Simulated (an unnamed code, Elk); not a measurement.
# Where the states of BaTiO3 lie

Space group Amm2 (No. 38). a = 3.984 Å, b = 5.674 Å, c = 5.692 Å, α = 90.00°, β = 90.00°, γ = 90.00°
```tsv
atom	site	symmetry	x	y	z
Ba	2a	mm2	0.0000	0.0000	0.0000
Ti	2b	mm2	0.5000	0.5000	0.0079
O	2a	mm2	0.0000	0.5000	0.9921
O	4e	m..	0.5000	0.2544	0.2481
```

The runs use the primitive cell with vectors (3.984, 0.000, 0.000), (0.000, 2.837, 2.846), (0.000, -2.837, 2.846) Å, to which the k mesh refers.

The cell is COD entry 9016084, as deposited and not checked against the literature; nothing was relaxed.

Spin–orbit coupling is left out, though it moves levels of the heavy atoms by tenths of an eV or more.

All numbers below come from DFT, PBE, all-electron APW+lo, Dirac cores, scalar-relativistic bands in Elk 11.2.3 with local patches.

Numerical set-up: a Γ-centred 6×6×6 k mesh, Fermi–Dirac smearing of 0.0544 eV, R·Kmax = 8 on the mean sphere radius, lmax = 10, no spin polarisation; local orbitals for empty d or f shells were added to the species files; the unnamed code's LAPW agrees with Elk's plain run of this crystal within 0.15 eV in the gap (where the two part, Elk's levels and gaps are left out).

States per eV and cell, averaged over 0.4 eV, from -4.8 to 3.9 eV, with energies (bin centres) from the valence-band top; empty bins are left out. The partial columns, the largest 3 alone, are parts inside the muffin-tin spheres by angular momentum, or the part between the spheres (interstitial), summed over atoms of an element.

```csv
E (eV),total,O p,interstitial,Ti d
-4.7,0.02,0.01,0.01,0.00
-4.3,1.15,0.54,0.45,0.10
-3.9,2.93,1.36,1.11,0.33
-3.5,4.00,1.83,1.45,0.58
-3.1,3.90,1.81,1.48,0.44
-2.7,5.96,2.83,2.31,0.44
-2.4,6.02,2.80,2.33,0.47
-2.0,3.72,1.83,1.41,0.27
-1.6,2.87,1.56,1.07,0.13
-1.2,3.48,2.07,1.20,0.08
-0.8,6.74,4.14,2.22,0.13
-0.4,4.63,2.96,1.46,0.07
0.0,1.26,0.84,0.39,0.01
0.3,0.01,0.01,0.00,0.00
1.9,0.21,0.01,0.06,0.15
2.3,1.17,0.08,0.29,0.79
2.7,1.95,0.17,0.44,1.31
3.0,2.91,0.34,0.58,1.96
3.4,5.07,0.65,0.91,3.46
3.8,3.62,0.45,0.60,2.52
```

Task: Which of the resolved shells contributes most in the top eV of the valence band?

Result: O p, with 63 % of all states there; Ba p follows with 2 %.

Task: Where is the centre of the filled Ti d states between -14 eV and the top of the filled states?

Result: -2.83 eV from the valence-band top.

Wall time with 5 atoms in the input: unnamed code, 92 s on 2 threads of Intel Xeon 6975P-C (Granite Rapids). The hosts were shared, and the unnamed code was a development build.
